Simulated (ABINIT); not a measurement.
HfS2:

```
Hf S
1.0
     3.63966    0.00000    0.00000
    -1.81983    3.15204    0.00000
     0.00000    0.00000    6.05556
Hf S
1 2
Direct
  0.00000 0.00000 0.00000
  0.33333 0.66667 0.23605
  0.66667 0.33333 0.76395
```

The cell is a database's computed one.

Base run:

```yaml
Program: ABINIT 10.8.3 (patched build)
Functional: PBE
Potentials_or_basis: PseudoDojo NC SR PBE v0.4.1 standard
Cutoff: 680 eV
k_mesh: 6 × 6 × 4
Occupations: fermi-dirac, width 0.05 eV
Spin: no spin polarisation
```

Its results: band gap on the k mesh 1.24 eV, indirect (least direct gap 2.00 eV); largest force 0.189 eV/Å.

Task: The run is repeated on the same cell with these changes: functional from PBE to LDA; potentials or basis from PseudoDojo NC SR PBE v0.4.1 standard to PseudoDojo NC SR LDA v0.4.1 standard. What comes out?

Result: Band gap on the k mesh 1.07 eV, indirect (least direct gap 1.84 eV); largest force 0.311 eV/Å.

Caveats: spin-orbit coupling is left out, which moves the levels of the heavy elements.

A k mesh can miss the band edges.

Wall times with 3 atoms in the input: PBE single point, 34 s on one thread of Arm Neoverse V2; LDA single point, 53 s on one thread of Intel Xeon at 2.7 GHz. Launch command: `abinit run.abi > log 2>&1`. This isn't a like-for-like benchmark. The hosts were shared, so the times are rough.
